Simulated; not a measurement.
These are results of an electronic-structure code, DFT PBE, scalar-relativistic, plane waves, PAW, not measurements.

Structure of CoPW:

```
Co P W
1.0
     5.78535    0.00000    0.00000
     0.00000    3.75655    0.00000
     0.00000    0.00000    6.74295
Co P W
4 4 4
Direct
  0.85950 0.25000 0.06975
  0.35950 0.25000 0.43025
  0.14050 0.75000 0.93025
  0.64050 0.75000 0.56975
  0.23235 0.25000 0.12112
  0.73235 0.25000 0.37888
  0.76765 0.75000 0.87888
  0.26765 0.75000 0.62112
  0.96756 0.25000 0.66850
  0.46756 0.25000 0.83150
  0.03244 0.75000 0.33150
  0.53244 0.75000 0.16850
```

Cutoff 420 eV; k points 6×10×6 on the computed 12-atom cell (Γ-centred); Gaussian smearing, width 0.10 eV; no spin polarisation.

Levels along Γ–X–S–Y–Γ–Z–U–R–T–Z | X–U | Y–T | S–R, in eV from the Fermi level, sorted by energy at each point. Points in fractions of the primitive reciprocal vectors: Γ (0.000 0.000 0.000), X (0.500 0.000 0.000), S (0.500 0.500 0.000), Y (0.000 0.500 0.000), Z (0.000 0.000 0.500), U (0.500 0.000 0.500), R (0.500 0.500 0.500), T (0.000 0.500 0.500).
```csv
point,"k (1/Å, with 2π)",band 69,band 70,band 71,band 72,band 73,band 74,band 75
Γ,0.000,-0.80,-0.42,-0.40,0.06,0.10,0.19,0.24
-,0.109,-0.89,-0.38,-0.29,-0.02,0.20,0.26,0.31
-,0.217,-1.04,-0.35,-0.09,-0.04,0.04,0.52,0.60
-,0.326,-0.99,-0.32,-0.22,-0.17,0.24,0.73,0.85
-,0.434,-0.80,-0.46,-0.33,-0.27,0.48,0.69,1.11
X,0.543,-0.62,-0.62,-0.34,-0.34,0.62,0.62,1.42
-,0.710,-0.68,-0.68,-0.36,-0.36,0.65,0.65,1.02
-,0.877,-0.71,-0.71,-0.35,-0.35,0.56,0.56,0.83
-,1.045,-0.66,-0.66,-0.18,-0.18,0.29,0.29,0.81
-,1.212,-0.51,-0.51,-0.05,-0.05,0.12,0.12,0.65
S,1.379,-0.29,-0.29,-0.29,-0.29,0.36,0.36,0.36
-,1.488,-0.39,-0.39,-0.24,-0.24,0.32,0.32,0.41
-,1.597,-0.51,-0.51,-0.26,-0.26,0.34,0.34,0.40
-,1.705,-0.61,-0.61,-0.30,-0.30,0.32,0.32,0.38
-,1.814,-0.69,-0.69,-0.32,-0.32,0.23,0.23,0.42
Y,1.922,-0.71,-0.71,-0.32,-0.32,0.18,0.18,0.44
-,2.090,-0.76,-0.60,-0.56,-0.14,0.08,0.30,0.42
-,2.257,-0.65,-0.65,-0.50,-0.30,-0.02,0.42,0.54
-,2.424,-0.71,-0.47,-0.44,-0.33,-0.06,0.52,0.53
-,2.591,-0.65,-0.55,-0.41,-0.12,0.15,0.20,0.38
Γ,2.759,-0.80,-0.42,-0.40,0.06,0.10,0.19,0.24
-,2.852,-0.82,-0.41,-0.30,-0.01,0.11,0.20,0.31
-,2.945,-0.88,-0.40,-0.19,-0.07,0.15,0.20,0.47
-,3.038,-0.73,-0.38,-0.38,0.14,0.18,0.25,0.62
-,3.131,-0.64,-0.52,-0.32,-0.03,0.39,0.40,0.66
Z,3.225,-0.60,-0.60,-0.21,-0.21,0.52,0.52,0.62
-,3.333,-0.65,-0.65,-0.16,-0.16,0.51,0.51,0.67
-,3.442,-0.77,-0.77,-0.05,-0.05,0.50,0.50,0.76
-,3.550,-0.90,-0.90,0.07,0.07,0.47,0.47,0.88
-,3.659,-0.88,-0.88,0.17,0.17,0.42,0.42,1.02
U,3.768,-0.78,-0.78,0.21,0.21,0.39,0.39,1.11
-,3.935,-0.79,-0.79,0.16,0.16,0.17,0.17,0.75
-,4.102,-0.74,-0.74,-0.18,-0.18,0.16,0.16,0.50
-,4.269,-0.68,-0.68,-0.36,-0.36,0.29,0.29,0.34
-,4.437,-0.65,-0.65,-0.46,-0.46,0.33,0.33,0.41
R,4.604,-0.57,-0.57,-0.57,-0.57,0.39,0.39,0.39
-,4.713,-0.59,-0.59,-0.56,-0.56,0.39,0.39,0.46
-,4.821,-0.64,-0.64,-0.55,-0.55,0.45,0.45,0.55
-,4.930,-0.69,-0.69,-0.54,-0.54,0.55,0.55,0.63
-,5.038,-0.71,-0.71,-0.54,-0.54,0.64,0.64,0.70
T,5.147,-0.72,-0.72,-0.55,-0.55,0.69,0.69,0.73
-,5.314,-0.76,-0.76,-0.47,-0.47,0.69,0.69,0.78
-,5.481,-0.72,-0.72,-0.32,-0.32,0.42,0.42,0.92
-,5.649,-0.53,-0.53,-0.14,-0.14,0.00,0.00,0.93
-,5.816,-0.50,-0.50,-0.28,-0.28,0.26,0.26,0.74
Z,5.983,-0.60,-0.60,-0.21,-0.21,0.52,0.52,0.62
X,5.983,-0.62,-0.62,-0.34,-0.34,0.62,0.62,1.42
-,6.076,-0.67,-0.67,-0.23,-0.23,0.58,0.58,1.37
-,6.170,-0.74,-0.74,-0.01,-0.01,0.47,0.47,1.27
-,6.263,-0.78,-0.78,0.20,0.20,0.34,0.34,1.17
-,6.356,-0.79,-0.79,0.24,0.24,0.34,0.34,1.12
U,6.449,-0.78,-0.78,0.21,0.21,0.39,0.39,1.11
Y,6.449,-0.71,-0.71,-0.32,-0.32,0.18,0.18,0.44
-,6.542,-0.73,-0.73,-0.33,-0.33,0.21,0.21,0.50
-,6.636,-0.76,-0.76,-0.36,-0.36,0.30,0.30,0.67
-,6.729,-0.76,-0.76,-0.42,-0.42,0.43,0.43,0.84
-,6.822,-0.74,-0.74,-0.51,-0.51,0.57,0.57,0.82
T,6.915,-0.72,-0.72,-0.55,-0.55,0.69,0.69,0.73
S,6.915,-0.29,-0.29,-0.29,-0.29,0.36,0.36,0.36
-,7.008,-0.32,-0.32,-0.32,-0.32,0.36,0.36,0.36
-,7.101,-0.39,-0.39,-0.39,-0.39,0.37,0.37,0.37
-,7.195,-0.47,-0.47,-0.47,-0.47,0.38,0.38,0.38
-,7.288,-0.54,-0.54,-0.54,-0.54,0.39,0.39,0.39
R,7.381,-0.57,-0.57,-0.57,-0.57,0.39,0.39,0.39
```

Spin-orbit coupling is left out, which matters for the bands of heavy elements.

A ferromagnetic start lost its moments in a first run, so spin was left out; other magnetic orders weren't tried.

Cost: 1 run of about 5.5 core-minutes, on Arm Neoverse V2 (shared hosts).